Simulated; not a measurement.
# LiIn (Fd-3m): a single-point run

Aim: a sound single-point run of LiIn (Fd-3m). The structure is shown as the input types it.

Method: DFT PBE, scalar-relativistic, plane waves, PAW.

2 further runs of the same task are left out: 1 that didn't finish, 1 set aside as unsound or not needed. Runs told in other sessions of the task aren't counted.

## 1. The system as given

It takes space group Fd-3m (No. 227, cubic). Conventional cell: a = 6.902 Å, b = 6.902 Å, c = 6.902 Å, α = 90.00°, β = 90.00°, γ = 90.00°. Around Li (site symmetry -43m) lie 4 In at 2.99 Å and 4 Li at 2.99 Å. Around In (site symmetry -43m) lie 4 In at 2.99 Å and 4 Li at 2.99 Å.

Coordinates:

```
Li In
1.0
     0.00000    3.45112    3.45112
     3.45112    0.00000    3.45112
     3.45112    3.45112    0.00000
Li In
2 2
Cartesian
  0.0000 0.0000 0.0000
  1.7256 1.7256 1.7256
  3.4511 3.4511 3.4511
  5.1767 5.1767 5.1767
```

## 2. The calculation

input.yaml

```yaml
crystal:
  lattice:
    - [0.0, 3.4511190962, 3.4511190962]
    - [3.4511190962, 0.0, 3.4511190962]
    - [3.4511190962, 3.4511190962, 0.0]
  atoms:
    - { symbol: Li, position: [0.0, 0.0, 0.0] }
    - { symbol: Li, position: [0.25, 0.25, 0.25] }
    - { symbol: In, position: [0.5, 0.5, 0.5] }
    - { symbol: In, position: [0.75, 0.75, 0.75] }
basis:
  ecutwfc: 420
  ecutrho_ratio: 4
kpoints:
  mp_grid: { grid: [8, 8, 8] }
hamiltonian:
  xc: pbe
scf:
  occupations: { method: fixed }
  max_iter: 80
output:
  forces: true
  stress: true
```

Launch:

```sh
> dft run input.yaml --threads 2 --pin off --max-ram 2662MiB --backend cpu --events-out ev --progress --plain --runs-dir out
```

Q: Will this input give a usable result? If not, why, and what should change?

The program finished normally, with warnings (band overlap at count, metallic iterate, unresolved pair at count). Its log warns: «a fill by count may have filled part of one level: at k-index 0 the highest filled band, 8.635229 eV, and the lowest empty band, 8.635229 eV, stand 0.000e0 eV apart ...»

In the input, scf.occupations.method is fixed; scf.occupations.width is missing. The risk: fixed occupations where they can't hold. It still converged here, which does not make the setting sound.

Run again and compare: set scf.occupations.method to gaussian and scf.occupations.width to 0.05.

Of two timed runs behind this (inputs of 4 atoms), the shorter took 1.6 s of wall time and the longer 1.9 s, on 2 threads of Arm Neoverse V2. Among them: PBE single point, 1.6 s. The hosts were shared, and the program was a development build.
